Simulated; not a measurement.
A plane-wave DFT run (scalar-relativistic PAW potentials unless the input names others): input and command.

```yaml
crystal:
  lattice:
    - [4.0398890856, 0.0, 0.0]
    - [-2.0199445428, 6.157602864, 0.0]
    - [2.0199445428, -1.9878722513, 2.8790435531]
  atoms:
    - { symbol: Te, position: [0.6666666667, 0.2673642918, 0.9340309584] }
    - { symbol: Te, position: [0.3333333333, 0.7326357082, 0.0659690416] }
    - { symbol: Pd, position: [0.0, 0.0, 0.0] }
basis:
  ecutwfc: 420
kpoints:
  mp_grid: { grid: [9, 6, 12] }
hamiltonian:
  xc: pbesol
scf:
  occupations: { method: gaussian, width: 0.1 }
  max_iter: 60
output:
  forces: true
  eigenvalues: true
  stress: true
magnetization:
  spin_polarized: many
```

```bash
dft run input.yaml --threads 1 --pin off --max-ram 3072MiB --backend cpu --events-out ev --progress --plain --runs-dir out
```

Problem. What will the program do with this input?

Solution. The program refuses it, because of a value of the wrong type (magnetization.spin_polarized: not typed → "many"). Without that key it is accepted.

Abridged log:
```
Error: YAML parse error: error: line 24 column 19: invalid boolean (strict mode expects true/false)
  --> <input>:24:19
   |
22 |   stress: true
23 | magnetization:
24 |   spin_polarized: many
   |                   ^ invalid boolean (strict mode expects true/false)
```